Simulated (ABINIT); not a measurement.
TiTe, 4 atoms in the cell. It takes space group P6_3/mmc (No. 194, hexagonal). Conventional cell: a = 3.842 Å, b = 3.842 Å, c = 6.403 Å, α = 90.00°, β = 90.00°, γ = 120.00°. Te (site symmetry -6m2) is surrounded by 6 Ti at 2.74 Å. Ti (site symmetry -3m) is surrounded by 6 Te at 2.74 Å. 

- Program: ABINIT 10.8.3 (patched build)
- Task: band structure
- Functional: r2SCAN
- Potentials or basis: JTH PAW PBE v2.0
- Cutoff: 490 eV
- k mesh: 8 × 8 × 4
- Occupations: fermi-dirac, width 0.05 eV
- Spin: no spin polarisation
- Fine-grid cutoff: 979.61 eV

Potentials or basis: JTH PAW PBE v2.0.

Launch:

```console
$ abinit run.abi > log 2>&1
```

Hardware: 1 thread of Arm Neoverse V2, on a shared host.

Problem. Estimate the wall time of this run.

Solution. Run time: 6.5 min on 1 thread of Arm Neoverse V2 (shared host), peak memory 0.22 GiB. Counts: scf iterations 12, mpi ranks 1, k points 30, bands 22, plane waves 2030.
